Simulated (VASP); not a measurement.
Runs of VASP 6.6.1 on MnO. It takes space group Fm-3m (No. 225, cubic). The conventional cell has a = 4.448 Å, b = 4.448 Å, c = 4.448 Å, α = 90.00°, β = 90.00°, γ = 90.00°. Mn (site symmetry m-3m) has 6 O at 2.22 Å as nearest neighbours. O (site symmetry m-3m) is surrounded by 6 Mn at 2.22 Å. The cell is a database's computed one.

| level | potentials or basis | smearing | ladder | gap on the mesh (eV) | pressure (GPa) | moment (μB) |
| --- | --- | --- | --- | --- | --- | --- |
| LDA | VASP PAW LDA potentials, release 64 (Mn_pv, O) | gaussian 0.05 eV | - | none | -17.8 | (a) |
| PBE | VASP PAW PBE potentials, release 64 (Mn_pv, O) | fermi-dirac 0.05 eV | - | none | 0.2 | (b) |
| PBEsol | VASP PAW PBE potentials, release 64 (Mn_pv, O) | fermi-dirac 0.05 eV | free | none | -6.9 | 4.77 |
| PBEsol | VASP PAW PBE potentials, release 54 (Mn_pv, O) | gaussian 0.1 eV | - | none | -6.8 | 4.77 |

Alike in all rows: task single point; spin collinear, ferromagnetic start; cell as given; k mesh 10 × 10 × 10; cutoff (eV) 520.

**Question.** Fill in the values left out.

**Answer.** (a) 4.52; (b) 4.79.

Caveats: a cell with one magnetic atom can't hold antiferromagnetic order, which such compounds often take; semilocal functionals often make such compounds metallic where correlation or magnetic order opens a gap, which also shifts bond lengths; the PAW data sets were made with another functional, which shifts forces and pressure a little (some runs); so large a pressure means that the cell lies far from this level's equilibrium, or that cutoff or potentials fall short (some runs).

A k mesh can miss the band edges.

A gap of «none» marks a metal or a gap under the smearing width.

Not every run made on this cell is shown here.

Wall-clock times with 2 atoms in the input: LDA single point, 15 s; PBEsol single point (2 runs), 16 to 26 s each; PBE single point, 23 s. They ran on one MPI rank of various Intel Xeon processors. Launch command: `mpirun -np 1 vasp_std > vasp.out`. The times give a sense of scale, and aren't a controlled comparison. The hosts were shared, so the times are rough.
